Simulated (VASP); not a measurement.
# GaP (P6_3mc) in VASP: notebook

The runs below take GaP through relaxation of cell and atoms, single point, with LAK, PBE.

All numbers are computed with VASP 6.6.1; they aren't measurements. Logs are shortened: lines on timing, memory, paths and dates and some standing lists are left out, and cuts for length are marked.

## Step 1: Starting point

The structure is hexagonal, space group P6_3mc (No. 186). Conventional cell: a = 3.842 Å, b = 3.842 Å, c = 6.333 Å, α = 90.00°, β = 90.00°, γ = 120.00°. Around Ga (site symmetry 3m) lie 4 P at 2.36 to 2.37 Å. P (site symmetry 3m) is surrounded by 4 Ga at 2.36 to 2.37 Å.

Measurements of this composition are mostly on another form, of space group No. 216.

## Step 2: Relaxation of cell and atoms, LAK

Input file INCAR:

```
SYSTEM = GaP
PREC = Accurate
ENCUT = 600
EDIFF = 1E-6
ISMEAR = -1
SIGMA = 0.05
LREAL = .False.
LASPH = .True.
NELM = 80
ALGO = Normal
ISIF = 3
LWAVE = .False.
LCHARG = .False.
METAGGA = LAK
LMIXTAU = .True.
IBRION = 2
NSW = 60
EDIFFG = -0.02
```

Input file KPOINTS:

```
regular mesh
0
Gamma
  8 8 4
  0 0 0
```

Input file POSCAR:

```
GaP
1.0
    3.8417188846      0.0000000000      0.0000000000
   -1.9208594423      3.3270261483      0.0000000000
    0.0000000000      0.0000000000      6.3329327300
Ga P
2 2
Direct
    0.3333333333      0.6666666667      0.0000544900
    0.6666666667      0.3333333333      0.5000544900
    0.3333333333      0.6666666667      0.3739455100
    0.6666666667      0.3333333333      0.8739455100
```

Potentials or basis: VASP PAW PBE potentials, release 64 (Ga_d, P).

Run with:

```sh
$ cat potpaw_PBE.64/Ga_d/POTCAR potpaw_PBE.64/P/POTCAR > POTCAR
$ mpirun -np 1 vasp_std > vasp.out
```

OUTCAR:

```text
SYSTEM = GaP
   PREC = Accurate
   ENCUT = 600
   EDIFF = 1E-6
   ISMEAR = -1
   LREAL = .False.
   LASPH = .True.
   NELM = 80
   ISIF = 3
   METAGGA = LAK
   IBRION = 2
   NSW = 60
   EDIFFG = -0.02

 ion  position               nearest neighbor table
   1  0.333  0.667  0.000-   4 2.36   4 2.36   4 2.36   3 2.37
   2  0.667  0.333  0.500-   3 2.36   3 2.36   3 2.36   4 2.37
   3  0.333  0.667  0.374-   2 2.36   2 2.36   2 2.36   1 2.37
   4  0.667  0.333  0.874-   1 2.36   1 2.36   1 2.36   2 2.37

  LATTYP: Found a hexagonal cell.
 ALAT       =     3.8417188846
 C/A-ratio  =     1.6484633364

  Lattice vectors:

 A1 = (   3.8417188846,   0.0000000000,   0.0000000000)
 A2 = (  -1.9208594423,   3.3270261483,   0.0000000000)
 A3 = (   0.0000000000,   0.0000000000,   6.3329327300)

Analysis of symmetry for initial positions (statically):
=====================================================================
 Subroutine PRICEL returns:
 Original cell was already a primitive cell.

 Routine SETGRP: Setting up the symmetry group for a
 hexagonal supercell.

 Subroutine GETGRP returns: Found 12 space group operations
 (whereof  6 operations were pure point group operations)
 out of a pool of 24 trial point group operations.

The static configuration has the point symmetry C_3v.
 The point group associated with its full space group is C_6v.

Analysis of symmetry for dynamics (positions and initial velocities):
=====================================================================
 Subroutine PRICEL returns:
 Original cell was already a primitive cell.

 Routine SETGRP: Setting up the symmetry group for a
 hexagonal supercell.

 Subroutine GETGRP returns: Found 12 space group operations
 (whereof  6 operations were pure point group operations)
 out of a pool of 24 trial point group operations.

The dynamic configuration has the point symmetry C_3v.
 The point group associated with its full space group is C_6v.

 Subroutine INISYM returns: Found 12 space group operations
 (whereof  6 operations are pure point group operations),
 and found     1 'primitive' translations

----------------------------------------------------------------------------------------

                                     Primitive cell

  volume of cell :      80.9444

  direct lattice vectors                    reciprocal lattice vectors
     3.841718885  0.000000000  0.000000000     0.260300150  0.150284361  0.000000000
    -1.920859442  3.327026148  0.000000000     0.000000000  0.300568723  0.000000000
     0.000000000  0.000000000  6.332932730     0.000000000  0.000000000  0.157904725

  length of vectors
     3.841718885  3.841718885  6.332932730     0.300568723  0.300568723  0.157904725

  position of ions in fractional coordinates (direct lattice)
     0.333333333  0.666666667  0.000054490
     0.666666667  0.333333333  0.500054490
     0.333333333  0.666666667  0.373945510
     0.666666667  0.333333333  0.873945510

  ion indices of the primitive-cell ions
   primitive index   ion index
                 1           1
                 2           2
                 3           3
                 4           4

----------------------------------------------------------------------------------------

 KPOINTS: regular mesh

Automatic generation of k-mesh.
 Grid dimensions read from file:
 generate k-points for:    8    8    4

 Generating k-lattice:

  Cartesian coordinates                     Fractional coordinates (reciprocal lattice)
     0.032537519  0.018785545  0.000000000     0.125000000 -0.000000000  0.000000000
     0.000000000  0.037571090  0.000000000     0.000000000  0.125000000  0.000000000
     0.000000000  0.000000000  0.039476181     0.000000000  0.000000000  0.250000000

  Length of vectors
     0.037571090  0.037571090  0.039476181

  Shift w.r.t. Gamma in fractional coordinates (k-lattice)
     0.000000000  0.000000000  0.000000000

 Subroutine IBZKPT returns following result:
 ===========================================

 Found     30 irreducible k-points:

 Following reciprocal coordinates:
            Coordinates               Weight
  0.000000  0.000000  0.000000      1.000000
  0.125000  0.000000  0.000000      6.000000
  0.250000  0.000000  0.000000      6.000000
  0.375000  0.000000  0.000000      6.000000
  0.500000  0.000000  0.000000      3.000000
  0.125000  0.125000  0.000000      6.000000
[... 16 lines left out ...]
  0.250000  0.000000  0.500000      6.000000
  0.375000  0.000000  0.500000      6.000000
 [... further k-points ...]
   k-points           NKPTS =     30   k-points in BZ     NKDIM =     30   number of bands    NBANDS=     22
   number of dos      NEDOS =    301   number of ions     NIONS =      4
   total plane-waves  NPLWV =  55296
   dimension x,y,z NGX =    32 NGY =   32 NGZ =   54
   dimension x,y,z NGXF=    64 NGYF=   64 NGZF=  108
   ions per type =               2   2
   NGX,Y,Z   is equivalent  to a cutoff of  13.85, 13.85, 14.18 a.u.
   NGXF,Y,Z  is equivalent  to a cutoff of  27.70, 27.70, 28.35 a.u.
 SYSTEM =  GaP
   PREC   = accura    normal or accurate (medium, high low for compatibility)
   ISTART =      0    job   : 0-new  1-cont  2-samecut
   ICHARG =      2    charge: 1-file 2-atom 10-const
   ISPIN  =      1    spin polarized calculation?
   LNONCOLLINEAR =      F non collinear calculations
   LSORBIT =      F    spin-orbit coupling
   LASPH  =      T    aspherical Exc in radial PAW
   ENCUT  =  600.0 eV  44.10 Ry    6.64 a.u.   7.67  7.67 12.65*2*pi/ulx,y,z
   NELM   =     80;   NELMIN=  2; NELMDL= -5     # of ELM steps
   EDIFF  = 0.1E-05   stopping-criterion for ELM
   LREAL  =      F    real-space projection
   EDIFFG = -.2E-01   stopping-criterion for IOM
   NSW    =     60    number of steps for IOM
   IBRION =      2    ionic relax: 0-MD 1-quasi-New 2-CG
   NFREE  =      1    steps in history (QN), initial steepest desc. (CG)
   ISIF   =      3    stress and relaxation
   ISYM   =      2    0-nonsym 1-usesym 2-fastsym
   POTIM  = 0.5000    time-step for ionic-motion
   TEBEG  =    0.0;   TEEND  =   0.0 temperature during run
   PSTRESS=    0.0 pullay stress
   NELECT =      36.0000    total number of electrons
   NUPDOWN=      -1.0000    fix difference up-down
   EMIN   =  10.00;   EMAX   =-10.00  energy-range for DOS
   EFERMI =   0.00;   METHOD = LEGACY
   ISMEAR =    -1;   SIGMA  =   0.05  broadening in eV -4-tet -1-fermi 0-gaus
   EFERMI_NEDOS =   21; number of points for ismear=-14 and -15
   IALGO  =     38    algorithm
   IMIX   =      4    mixing-type and parameters
     AMIX     =   0.40;   BMIX     =  1.00
     AMIX_MAG =   1.60;   BMIX_MAG =  1.00
  volume/ion in A,a.u.               =      20.24       136.56
  Fermi-wavevector in a.u.,A,eV,Ry     =   1.249626  2.361451 21.246389  1.561566
  Thomas-Fermi vector in A             =   2.383658
   LORBIT       =      0    0 simple, 1 ext, 2 COOP (PROOUT), +10 PAW based schemes
   METAGGA = LAK    functional components
   LHFCALC =     F    Hartree Fock is set to
   AEXX    =    0.0000 exact exchange contribution
   IVDW    =     0    specifies the selected vdW correction
   LEPSILON=     F    determine dielectric tensor
   LRPA    =     F    only Hartree local field effects (RPA)
 conjugate gradient relaxation of ions
 non-spin polarized calculation
  energy-cutoff  :      600.00
  volume of cell :       80.94
 maximum number of plane-waves:      2743
 NGX is ok and might be reduce to    32
   NGX = 15   NGY = 15   NGZ = 25

--------------------------------------- Ionic step        1  -------------------------------------------

 number of electron      36.0000003 magnetization

 Free energy of the ion-electron system (eV)
  ---------------------------------------------------
  ext. energy  EPLUGINS =         0.00000000
  ---------------------------------------------------
  free energy    TOTEN  =        17.22230087 eV

  energy without entropy =       17.22230087  energy(sigma->0) =       17.22230087

------------------------ aborting loop because EDIFF is reached ----------------------------------------

  FORCE on cell =-STRESS in cart. coord.  units (eV):
  Direction    XX          YY          ZZ          XY          YZ          ZX
  --------------------------------------------------------------------------------------
  -------------------------------------------------------------------------------------
  Total        1.7893393      1.7893393      1.8778840      0.0000000      0.0000000     -0.0000000
  in kB       35.4173949     35.4173949     37.1700099      0.0000000      0.0000000     -0.0000000
  external PRESSURE =      36.0015999 kB  Pullay stress =       0.0000000 kB
[... 175 lines left out ...]
  energy  without entropy=       17.1925400472  energy(sigma->0) =       17.19254005

--------------------------------------- Ionic step        6  -------------------------------------------

 number of electron      36.0000010 magnetization

 Free energy of the ion-electron system (eV)
  ---------------------------------------------------
  ext. energy  EPLUGINS =         0.00000000
  ---------------------------------------------------
  free energy    TOTEN  =        17.19242716 eV

  energy without entropy =       17.19242716  energy(sigma->0) =       17.19242716

 E-fermi :   5.3034     XC(G=0): -10.2065

 val. band max:        4.2938732659   @ k =   0.0000   0.0000   0.0000
 cond. band min:       6.3811265546   @ k =   0.0000   0.0000   0.0000
 fundamental gap:      2.0872532887
 Fermi energy:         5.3033762783

 k-point     1 :       0.0000    0.0000    0.0000
  band No.  band energies     occupation
      1     -10.7000      2.00000
      2     -10.6071      2.00000
      3     -10.6019      2.00000
      4     -10.6019      2.00000
      5     -10.5869      2.00000
      6     -10.5869      2.00000
[... 574 lines left out ...]
      6     -10.5661      2.00000
[... 14 lines left out ...]
     21       8.4800      0.00000
     22       8.4800      0.00000

 [... further k-points ...]

------------------------ aborting loop because EDIFF is reached ----------------------------------------

  FORCE on cell =-STRESS in cart. coord.  units (eV):
  Direction    XX          YY          ZZ          XY          YZ          ZX
  --------------------------------------------------------------------------------------
  -------------------------------------------------------------------------------------
  Total        0.0385035      0.0385035     -0.0256512      0.0000000      0.0000000     -0.0000000
  in kB        0.7350627      0.7350627     -0.4897025      0.0000000      0.0000000     -0.0000000
  external PRESSURE =       0.3268077 kB  Pullay stress =       0.0000000 kB
[... 19 lines left out ...]
  FREE ENERGIE OF THE ION-ELECTRON SYSTEM (eV)
  ---------------------------------------------------
  free  energy   TOTEN  =        17.1924271597 eV

  energy  without entropy=       17.1924271597  energy(sigma->0) =       17.19242716

 reached required accuracy - stopping structural energy minimisation
```

Wall time 13 min (1 thread of Intel Xeon Platinum 8488C (Sapphire Rapids), shared host); peak memory 0.28 GiB.

What came out:

| Quantity | Value |
| --- | --- |
| Free energy | 17.1924 eV |
| Relaxed volume | 20.98 Å³/atom |
| Relaxed cell | a = 3.888 Å, b = 3.888 Å, c = 6.411 Å, α = 90.00°, β = 90.00°, γ = 120.00° |
| Space group after relaxing (to 0.05 Å) | P6_3mc (No. 186) |
| Energy gained by relaxing | 7.5 meV/atom |
| Ionic steps | 6 |
| Pressure after relaxing | 0.0 GPa |
| Band gap on the k mesh | 2.09 eV, direct |

Step by step:
| step | energy change (eV) | largest force (eV/Å) | pressure (GPa) | volume (Å³) |
| --- | --- | --- | --- | --- |
| 1 | 0.0000 | 0.0124 | 3.60 | 80.94 |
| 2 | -0.0094 | 0.0085 | -2.23 | 86.39 |
| 3 | -0.0298 | 0.0353 | 0.22 | 83.75 |
| 4 | -0.0297 | 0.0358 | -0.02 | 83.97 |
| 5 | -0.0298 | 0.0357 | 0.06 | 83.91 |
| 6 | -0.0299 | 0.0013 | 0.03 | 83.92 |

Final structure:
```yaml
crystal:
  lattice:
    - [3.88778, 0.00000, 0.00000]
    - [-1.94389, 3.36692, 0.00000]
    - [0.00000, 0.00000, 6.41139]
  atoms:
    - { symbol: Ga, position: [0.33333, 0.66667, 0.99986] }
    - { symbol: Ga, position: [0.66667, 0.33333, 0.49986] }
    - { symbol: P, position: [0.33333, 0.66667, 0.37414] }
    - { symbol: P, position: [0.66667, 0.33333, 0.87414] }
```

Caveat: the PAW data sets were made with another functional, which shifts forces and pressure a little.

## Step 3: Single point, PBE

Input file INCAR:

```
SYSTEM = GaP
ALGO     = Fast           ! electronic algorithm
EDIFF    = 1E-6           ! SCF threshold, eV
ENCUT    = 520            ! plane-wave cutoff, eV
GGA      = PE             ! functional
ISIF     = 2              ! what is computed and relaxed
ISMEAR   = 0              ! smearing method
LASPH    = .True.         ! aspherical terms in the spheres
LCHARG   = .False.        ! write CHGCAR
LREAL    = .False.        ! projectors in reciprocal space
LWAVE    = .False.        ! write WAVECAR
NELM     = 60             ! most SCF steps
PREC     = Accurate       ! precision mode
SIGMA    = 0.018000000000000002 ! smearing width, eV
```

Input file KPOINTS:

```
k-points
0
Gamma
  8 8 4
  0 0 0
```

POSCAR is that of step 2.

Potentials or basis: VASP PAW PBE potentials, release 64 (Ga_d, P).

Run with:

```sh
$ cat potpaw_PBE.64/Ga_d/POTCAR potpaw_PBE.64/P/POTCAR > POTCAR
$ mpirun -np 1 vasp_std > vasp.out
```

Run time: 62 s. Hardware: 1 thread of Intel Xeon Platinum 8559C (Emerald Rapids), shared host; peak memory 0.21 GiB.

It converged, with:

| Property | Result |
| --- | --- |
| Free energy | -18.1975 eV |
| Pressure | 2.6 GPa |
| Band gap on the k mesh | 1.37 eV, direct |

Forces in eV/Å, atoms in the order of the input:
```
Ga   0.000  0.000  0.002
Ga   0.000  0.000  0.002
P    0.000  0.000 -0.002
P    0.000  0.000 -0.002
```

Levels at points of the mesh, in eV from the valence-band top:
| k point | band 15 | band 16 | band 17 | band 18 | band 19 | band 20 | band 21 | band 22 |
| --- | --- | --- | --- | --- | --- | --- | --- | --- |
| (0.00, 0.00, 0.00) | -1.24 | -0.18 | 0.00 | 0.00 | 1.37 | 1.84 | 3.65 | 3.68 |
| (0.50, 0.00, 0.00) | -4.20 | -2.75 | -2.47 | -1.21 | 1.52 | 2.87 | 3.80 | 4.63 |
| (0.00, 0.00, 0.50) | -0.70 | -0.70 | -0.70 | -0.70 | 2.14 | 2.14 | 4.42 | 4.42 |
| (0.50, 0.00, 0.50) | -2.18 | -2.18 | -2.11 | -2.11 | 1.69 | 1.69 | 3.04 | 3.04 |

A k mesh can miss the band edges.

## Step 4: Single point, PBE

Input file INCAR:

```
SYSTEM = GaP
PREC     = Accurate       ! precision mode
ENCUT    = 520            ! plane-wave cutoff, eV
EDIFF    = 1E-6           ! SCF threshold, eV
ISMEAR   = 0              ! smearing method
SIGMA    = 0.028999999999999998 ! smearing width, eV
LREAL    = .FALSE.        ! projectors in reciprocal space
LASPH    = .TRUE.         ! aspherical terms in the spheres
NELM     = 80             ! most SCF steps
ALGO     = Fast           ! electronic algorithm
ISIF     = 2              ! what is computed and relaxed
LWAVE    = .FALSE.        ! write WAVECAR
LCHARG   = .FALSE.        ! write CHGCAR
GGA      = PE             ! functional
NBANDS   = 26             ! bands
```

Input file KPOINTS:

```
Automatic mesh
0
G
  8 8 4
  0 0 0
```

POSCAR is that of step 3.

Run with:

```sh
$ cat potpaw_PBE.64/Ga_d/POTCAR potpaw_PBE.64/P/POTCAR > POTCAR
$ mpirun -np 1 vasp_std > vasp.out
```

It took 37 s on 1 thread of Intel Xeon Platinum 8559C (Emerald Rapids), shared host; peak memory 0.22 GiB.

Results (log left out):

| Property | Result |
| --- | --- |
| Free energy | -18.1975 eV |
| Pressure | 2.5 GPa |
| Band gap on the k mesh | 1.37 eV, direct |

Forces on the atoms (eV/Å):
```
Ga   0.000  0.000  0.002
Ga   0.000  0.000  0.002
P    0.000  0.000 -0.002
P    0.000  0.000 -0.002
```

Levels at points of the mesh, in eV from the valence-band top:
| k point | band 16 | band 17 | band 18 | band 19 | band 20 | band 21 |
| --- | --- | --- | --- | --- | --- | --- |
| (0.00, 0.00, 0.00) | -0.18 | 0.00 | 0.00 | 1.37 | 1.84 | 3.65 |
| (0.50, 0.00, 0.00) | -2.75 | -2.47 | -1.21 | 1.53 | 2.87 | 3.80 |
| (0.00, 0.00, 0.50) | -0.70 | -0.70 | -0.70 | 2.14 | 2.14 | 4.42 |
| (0.50, 0.00, 0.50) | -2.18 | -2.11 | -2.11 | 1.69 | 1.69 | 3.04 |

A k mesh can miss the band edges.

## Step 5: Relaxation of cell and atoms, PBE

Input file INCAR:

```
SYSTEM = GaP
  PREC = Accurate
  ENCUT = 580
  EDIFF = 1E-6
  ISMEAR = -1
  SIGMA = 0.05
  LREAL = .FALSE.
  LASPH = .TRUE.
  NELM = 60
  ALGO = Normal
  ISIF = 3
  LWAVE = .FALSE.
  LCHARG = .FALSE.
  GGA = PE
  IBRION = 2
  NSW = 60
  EDIFFG = -0.01
```

KPOINTS is that of step 4.

POSCAR is that of step 4.

Potentials or basis: VASP PAW PBE potentials, release 64 (Ga, P).

Run with:

```sh
$ cat potpaw_PBE.64/Ga/POTCAR potpaw_PBE.64/P/POTCAR > POTCAR
$ mpirun -np 1 vasp_std > vasp.out
```

Wall time 54 s (1 thread of Intel Xeon Platinum 8559C (Emerald Rapids), shared host); peak memory 0.23 GiB.

It converged, with:

| Item | Value |
| --- | --- |
| Free energy | -18.1777 eV |
| Relaxed volume | 21.17 Å³/atom |
| Relaxed cell | a = 3.901 Å, b = 3.901 Å, c = 6.427 Å, α = 90.00°, β = 90.00°, γ = 120.00° |
| Space group after relaxing (to 0.05 Å) | P6_3mc (No. 186) |
| Energy gained by relaxing | 11.1 meV/atom |
| Ionic steps | 5 |
| Pressure after relaxing | 0.0 GPa |
| Largest force after relaxing | 0.004 eV/Å |
| Band gap on the k mesh | 1.29 eV, direct |

Forces on the atoms (eV/Å):
```
Ga   0.000  0.000 -0.004
Ga   0.000  0.000 -0.004
P    0.000  0.000  0.004
P    0.000  0.000  0.004
```

The path:
| step | energy change (eV) | largest force (eV/Å) | pressure (GPa) | volume (Å³) |
| --- | --- | --- | --- | --- |
| 1 | 0.0000 | 0.0088 | 3.96 | 80.94 |
| 2 | -0.0305 | 0.0266 | -1.94 | 86.95 |
| 3 | -0.0445 | 0.0148 | 0.01 | 84.70 |
| 4 | -0.0444 | 0.0152 | -0.06 | 84.77 |
| 5 | -0.0445 | 0.0038 | 0.02 | 84.68 |

Final structure:
```
Ga P
1.0
     3.90067    0.00000    0.00000
    -1.95033    3.37808    0.00000
     0.00000    0.00000    6.42660
Ga P
2 2
Cartesian
  0.0000 2.2521 6.4266
  1.9503 1.1260 3.2132
  0.0000 2.2521 2.4036
  1.9503 1.1260 5.6169
```

Levels at points of the mesh, in eV from the valence-band top:
| k point | band 5 | band 6 | band 7 | band 8 | band 9 | band 10 | band 11 | band 12 |
| --- | --- | --- | --- | --- | --- | --- | --- | --- |
| (0.00, 0.00, 0.00) | -1.16 | -0.17 | 0.00 | 0.00 | 1.29 | 1.54 | 3.72 | 3.72 |
| (0.50, 0.00, 0.00) | -3.95 | -2.57 | -2.30 | -1.13 | 1.60 | 2.78 | 3.84 | 4.68 |
| (0.00, 0.00, 0.50) | -0.65 | -0.65 | -0.65 | -0.65 | 2.04 | 2.04 | 4.46 | 4.46 |
| (0.50, 0.00, 0.50) | -2.05 | -2.05 | -1.97 | -1.97 | 1.70 | 1.70 | 3.12 | 3.12 |

A k mesh can miss the band edges.

## Step 6: The runs side by side

| task | level | potentials or basis | cell | cutoff (eV) | smearing | gap on the mesh (eV) | pressure (GPa) | relaxed volume (Å³/atom) |
| --- | --- | --- | --- | --- | --- | --- | --- | --- |
| relaxation of cell and atoms | LAK | VASP PAW PBE potentials, release 64 (Ga_d, P) | relaxed | 600 | fermi-dirac 0.05 eV | 2.09 | 0.0 | 20.98 |
| single point | PBE | VASP PAW PBE potentials, release 64 (Ga_d, P) | as given | 520 | gaussian 0.018 eV | 1.37 | 2.6 | - |
| single point | PBE | VASP PAW PBE potentials, release 64 (Ga_d, P) | as given | 520 | gaussian 0.029 eV | 1.37 | 2.5 | - |
| relaxation of cell and atoms | PBE | VASP PAW PBE potentials, release 64 (Ga, P) | relaxed | 580 | fermi-dirac 0.05 eV | 1.29 | 0.0 | 21.17 |

Alike in all rows: no spin polarisation; k mesh 8 × 8 × 4.

Caveats: the PAW data sets were made with another functional, which shifts forces and pressure a little (some runs).

Absolute energies hang on the potentials; compare differences alone.
